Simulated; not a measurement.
## Relaxation of CrB

Level of theory: DFT PBEsol, scalar-relativistic, plane waves, PAW. Settings: 420 eV cutoff, 12×6×12 k-mesh, Gaussian smearing of 0.10 eV, no spin polarisation.

What was changed: uniaxial strain along c, with a, b and atoms relaxed: -4.0 %.

Command:

```bash
dft run input.yaml --threads 1 --pin off --max-ram 2560MiB --backend cpu --events-out ev --progress --plain --runs-dir out
```

Input:

```yaml
crystal:
  lattice:
    - [2.9223232772, 0.0, 0.0]
    - [0.0, 7.8512284108, 0.0]
    - [0.0, 0.0, 2.7779056906]
  atoms:
    - { symbol: Cr, position: [0.5, 0.6452208374, 0.75] }
    - { symbol: Cr, position: [0.0, 0.8547791626, 0.25] }
    - { symbol: Cr, position: [0.0, 0.1452208374, 0.75] }
    - { symbol: Cr, position: [0.5, 0.3547791626, 0.25] }
    - { symbol: B, position: [0.5, 0.9341843191, 0.75] }
    - { symbol: B, position: [0.0, 0.5658156809, 0.25] }
    - { symbol: B, position: [0.0, 0.4341843191, 0.75] }
    - { symbol: B, position: [0.5, 0.0658156809, 0.25] }
basis:
  ecutwfc: 420
kpoints:
  mp_grid: { grid: [12, 6, 12] }
hamiltonian:
  xc: pbesol
scf:
  occupations: { method: gaussian, width: 0.1 }
output:
  forces: true
  stress: true
  eigenvalues: true
relax:
  adjacent_minimum: "off"
  f_tol: 0.008
  max_steps: 40
  cell: { stress_tol: 0.015, fix: [c, angles] }
```

F is the free energy. Steps run on the plane waves of an earlier cell, but the last one, and at times one on the way, on a freshly chosen basis, so a repeated geometry can differ a little in energy. The held parts of the cell keep their stress, so P needn't end at zero.

Steps:

```csv
step,F − F(1) (eV),largest force component (eV/Å),V (Å³/atom),P (GPa)
1,0.0000,0.093,7.967,7.77
2,-0.0016,0.066,7.965,7.82
3,-0.0023,0.015,7.968,7.68
4,-0.0023,0.000,7.969,7.65
5,-0.0023,0.000,7.969,7.65
6,-0.0023,0.000,7.969,7.66
7,-0.0023,0.000,7.969,7.66
```

Relaxed structure:

```
CELL_PARAMETERS angstrom
2.93205 0.00000 0.00000
0.00000 7.82683 0.00000
0.00000 0.00000 2.77791
ATOMIC_POSITIONS crystal
Cr 0.50000 0.64504 0.75000
Cr 0.00000 0.85496 0.25000
Cr 0.00000 0.14504 0.75000
Cr 0.50000 0.35496 0.25000
B 0.50000 0.93344 0.75000
B 0.00000 0.56656 0.25000
B 0.00000 0.43344 0.75000
B 0.50000 0.06656 0.25000
```

It takes space group Cmcm (No. 63, orthorhombic). Conventional cell: a = 2.932 Å, b = 7.827 Å, c = 2.778 Å, α = 90.00°, β = 90.00°, γ = 90.00°. Cr (site symmetry m2m) has 7 B at 2.11 to 2.26 Å as nearest neighbours. B (site symmetry m2m) is surrounded by 2 B at 1.74 Å.

The run converged. The run took 4 min on 1 thread of Arm Neoverse V1, with other jobs on the host, peak memory 0.64 GiB.